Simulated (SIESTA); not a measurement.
## YCu under changes of volume

One of the cells (21.091 Å³/atom); the others are scaled copies at fixed shape and fractional positions:

```
Y Cu
1.0
     3.48102    0.00000    0.00000
     0.00000    3.48102    0.00000
     0.00000    0.00000    3.48102
Y Cu
1 1
Direct
  0.00000 0.00000 0.00000
  0.50000 0.50000 0.50000
```

The cell comes from a database or a generator and needn't be the stable form of this composition.

* Program: SIESTA 5.4.2
* Functional: PBE
* Potentials or basis: PseudoDojo 0.4 standard (PBE files)
* Basis: DZP (energy shift 0.002 Ry; radii capped at 9.5 bohr)
* Grid cutoff: 800 Ry
* Energy shift: 0.002 Ry
* k mesh: 8 × 8 × 8
* Occupations: fermi-dirac, width 0.05 eV
* Spin: no spin polarisation

```csv
volume (Å³/atom),energy over the lowest point (meV/atom),pressure (GPa)
19.436,?,?
19.850,13.86,4.5
20.264,4.77,2.7
21.091,0.00,-0.7
21.504,3.56,-2.1
21.918,10.51,-3.3
```

Task: What does the run at 19.436 Å³/atom give?

Result: Energy over the lowest point 28.16 meV/atom; pressure 6.7 GPa.

Worked out: A Birch-Murnaghan fit of order 3 (a polynomial in V^(-2/3)) to the other rows has its minimum at 20.91 Å³/atom with B0 = V·E''(V) = 78 GPa and B' = 3.9. It gives 28.08 meV/atom at 19.436 Å³/atom, against the run's 28.16, and -dE/dV = 6.6 GPa, against 6.7.

Energies are extrapolated to zero smearing.

Caveats: semicore shells carry a single zeta, which can move pressures by several GPa and volumes by a few percent; the basis of atomic orbitals isn't converged, which shifts pressures, moduli and gaps.

Run times: 6 timed runs behind this (PBE single point; inputs of 2 atoms) took 2.4 to 2.8 min of wall time each (median 2.6 min), on one thread of Arm Neoverse V1. Launch command of the longest: `siesta < YCu.fdf > YCu.out 2>&1`. The hosts were shared with other jobs.
